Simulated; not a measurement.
**Energy ranking of NaBF₄ structures**

All numbers below come from DFT PBE, scalar-relativistic, plane waves, PAW. Settings: cutoff 420 eV, Γ-centred meshes no coarser than 0.19 Å⁻¹ for metals and 0.3 Å⁻¹ for insulators (2π included), Gaussian smearing.

These are static lattice energies at zero pressure. Larger cells and other orderings weren't all tried, so the list isn't exhaustive. No run is spin-polarised.

```tsv
#	started from	space group	atoms	V (Å³/atom)	ΔE (meV/atom)	gap on mesh (eV)
1	database cell	Cmcm (No. 63)	12	12.8	0	7.77
2	zircon type	I4_1/amd (No. 141)	12	12.5	12	7.86
3	a random cell	Amm2 (No. 38)	6	12.8	576	5.34
```

The lowest structure: Space group Cmcm (No. 63), orthorhombic, a = 6.967 Å, b = 6.349 Å, c = 6.954 Å. Na has 8 F at 2.35–2.65 Å (next B at 3.14 Å); B has 4 F at 1.41–1.42 Å; around F on Wyckoff site f (4 atoms of the primitive cell) lie 1 B at 1.42 Å; F on Wyckoff site g (4 atoms of the primitive cell) has 1 B at 1.41 Å. Its energy against the elements is -2.951 eV/atom. Formation energies are uncorrected and refer to the lowest elemental structures computed at the same level (F₂ as a molecule).

```cif
data_structure
_symmetry_space_group_name_H-M 'Cmcm'
_symmetry_Int_Tables_number 63
_cell_length_a 6.9672
_cell_length_b 6.3493
_cell_length_c 6.9537
_cell_angle_alpha 90.000
_cell_angle_beta 90.000
_cell_angle_gamma 90.000
_cell_volume 307.61
loop_
_atom_site_label
_atom_site_type_symbol
_atom_site_symmetry_multiplicity
_atom_site_Wyckoff_symbol
_atom_site_fract_x
_atom_site_fract_y
_atom_site_fract_z
_atom_site_occupancy
Na1 Na 4 c 0.50000 0.15599 0.25000 1
B1 B 4 c 0.50000 0.66196 0.25000 1
F1 F 8 f 0.50000 0.79327 0.08535 1
F2 F 8 g 0.16477 0.03258 0.25000 1
```

The second: Space group I4_1/amd (No. 141), tetragonal, a = 7.040 Å, c = 6.036 Å. Around Na lie 8 F at 2.46–2.47 Å and 2 B at 3.02 Å; around B lie 4 F at 1.42 Å; F has 1 B at 1.42 Å.

Time and hardware: 9 of the runs behind this took 0.82 s to 3.9 min of wall time each (median 35 s), on 1 to 8 threads of Arm Neoverse N1 or Arm Neoverse V1 (where recorded). Among them: PBE relaxation (2 atoms), 25 s on one thread; PBE cell relaxation (5 runs, 4 to 12 atoms), 35 s to 3.9 min each on 1 to 2 threads. Launch command of the longest: `dft run input.yaml --threads 1 --pin off --max-ram 2560MiB --backend cpu --events-out ev --progress --plain --runs-dir out`. This isn't a like-for-like benchmark. Some hosts were shared with other jobs. The program was a development build.
